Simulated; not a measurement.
The system is CaF2 (Fluorite).

```
Ca F
1.0
     0.00000    2.73100    2.73100
     2.73100    0.00000    2.73100
     2.73100    2.73100    0.00000
Ca F
1 2
Cartesian
  0.0000 0.0000 0.0000
  4.0965 4.0965 4.0965
  1.3655 1.3655 1.3655
```

Program: an electronic-structure code. Alike in all runs: task band structure; potentials or basis all-electron LAPW, scalar-relativistic; no spin polarisation; cell as given; k mesh 8 × 8 × 8; smearing fermi-dirac 0.05 eV; basis error allowed 0.002 eV/atom.

Question: Order these runs on this cell by their pressure, lowest first.
A. level PBEsol; cutoff (eV) 240
B. level PBE; cutoff (eV) 240
C. level LDA; cutoff (eV) 239

Answer: C (-6.4 GPa), A (-1.9 GPa), B (2.2 GPa).

Run times: 3 timed runs behind this (inputs of 3 atoms) took 5.9 to 6.1 s of wall time each, on 2 threads of Arm Neoverse V2. The hosts were shared with other jobs. The program was a development build.
